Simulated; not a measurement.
**Al2O3: equilibrium cell**

Method: plane-wave DFT with PAW (420 eV, 500 eV for r²SCAN). Each run relaxes cell and atoms to zero pressure from this start:

```yaml
crystal:
  lattice:
    - [1.50084, 0.86651, 5.76671]
    - [-1.50084, 0.86651, 5.76671]
    - [0.00000, -1.73302, 5.76671]
  atoms:
    - { symbol: Al, position: [0.80706, 0.80706, 0.80706] }
    - { symbol: Al, position: [0.30674, 0.30674, 0.30674] }
    - { symbol: O, position: [0.97183, 0.97183, 0.97183] }
    - { symbol: O, position: [0.41788, 0.41788, 0.41788] }
    - { symbol: O, position: [0.19349, 0.19349, 0.19349] }
```

| Item | Value |
| --- | --- |
| Γ-centred k-mesh | 12×12×12 |
| occupation rule | Gaussian smearing, 0.02 eV |
| spin treatment | unpolarised |

Lengths are those of the conventional cell, space group R3m.

Question: Order by relaxed volume, smallest first.
A. LDA
B. PBEsol
C. PBE
D. r2SCAN

Answer: A (8.84 Å³/atom), D (9.03 Å³/atom), B (9.10 Å³/atom), C (9.31 Å³/atom).

| functional | a (Å) | c (Å) | volume (Å³/atom) | gap on mesh (eV) |
| --- | --- | --- | --- | --- |
| LDA | 2.988 | 17.155 | 8.84 | 4.36 |
| PBEsol | 3.016 | 17.323 | 9.10 | 4.07 |
| PBE | 3.035 | 17.506 | 9.31 | 4.01 |
| r2SCAN | 3.003 | 17.340 | 9.03 | 5.06 |

This form isn't the usual stable structure of the compound.

Cost: 4 runs of about 9.1 core-minutes in all, on Oxide Virtual Turin-like Processor (Zen 5) (shared hosts).